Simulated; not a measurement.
## LiCuO2: equation of state with PBE

Crystal: LiCuO2.

```
CELL_PARAMETERS angstrom
2.85291 -1.34857 0.00000
2.85291 1.34857 0.00000
-2.70862 0.00000 4.80050
ATOMIC_POSITIONS crystal
Cu 0.00000 0.00000 0.00000
O 0.57528 0.57528 0.25214
O 0.42472 0.42472 0.74786
Li 0.00000 0.00000 0.50000
```

The cell comes from a database or a generator and needn't be the stable form of this composition.

```json
{
  "Program": "unnamed code",
  "Task": "equation of state",
  "Functional": "PBE",
  "Potentials or basis": "built-in PAW",
  "Cutoff": "420 eV",
  "Density cutoff": "1680 eV",
  "k mesh": "11 × 11 × 6",
  "Occupations": "fermi-dirac, width 0.05 eV",
  "Spin": "no spin polarisation"
}
```

| Property | Result |
| --- | --- |
| Equilibrium volume | 9.63 Å³/atom |
| Bulk modulus at fixed shape and positions | 136 GPa |
| Pressure derivative of the bulk modulus | 4.5 |

Energy against volume, from the lowest point:
| volume (Å³/atom) | energy (meV/atom) |
| --- | --- |
| 8.681 | 48.45 |
| 8.865 | 30.30 |
| 9.050 | 16.83 |
| 9.235 | 7.57 |
| 9.419 | 2.09 |
| 9.604 | 0.00 |
| 9.789 | 0.98 |

All runs of the series together: 27 s on 2 threads of AMD EPYC 7B13 (Zen 3) (shared host).

Caveat: the cell was scaled at fixed shape and fractional positions, which overstates the stiffness of a crystal with free parameters, most of all of layers and chains; the run has no spin polarisation.
